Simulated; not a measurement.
# BaHgO2: energy along a strain

BaHgO2, R-3m, a = 4.096 Å, c = 19.210 Å. The structure is a Materials Project entry; whether it is the stable form wasn't checked. The program: PBEsol, PAW, 420 eV, Γ-centred 9×9×9 mesh on 4 atoms, Gaussian smearing 0.05 eV; no spin polarisation. Cell vectors (Å): 2.048 1.183 6.403; -2.048 1.183 6.403; 0.000 -2.365 6.403. The cell is strained by x per cent times the pattern (0 0 0 0 1 0) in the order xx yy zz yz xz xy (engineering shears), with fractional coordinates held. y is the free energy over the start, V0 = 23.264 Å³/atom. Symmetry makes y even in x. Points with a strain past 8.5 % were computed too (4) and aren't used here.

| x (%) | y (meV/atom) |
| --- | --- |
| -7.50 | 8.18 |
| 0.00 | 0.00 |
| 1.87 | 0.51 |
| 3.75 | 2.04 |
| 5.62 | ? |

Question: Fit y = c2 x² + c4 x⁴ to the other rows, get the stiffness along the pattern, and predict the missing energy.

Answer: Least squares on the rows shown. y = 0.1450 x² + 6.963×10⁻⁶ x⁴. The clamped-ion stiffness p·C·p = 2 × 1.450 eV × 160.2 / 23.264 Å³ = 20.0 GPa, which is C55 in these axes. At x = 5.62 the fit asked for gives 4.59 meV/atom. The run gave 4.58 meV/atom, so the fit is 0.01 meV/atom too high, a small miss on the scale of the series.

Spin–orbit coupling is left out, which can shift energies with elements as heavy as these.

Cost: 9 runs of about 3.2 core-minutes in all, on Intel Xeon 6975P-C (Granite Rapids) (shared hosts).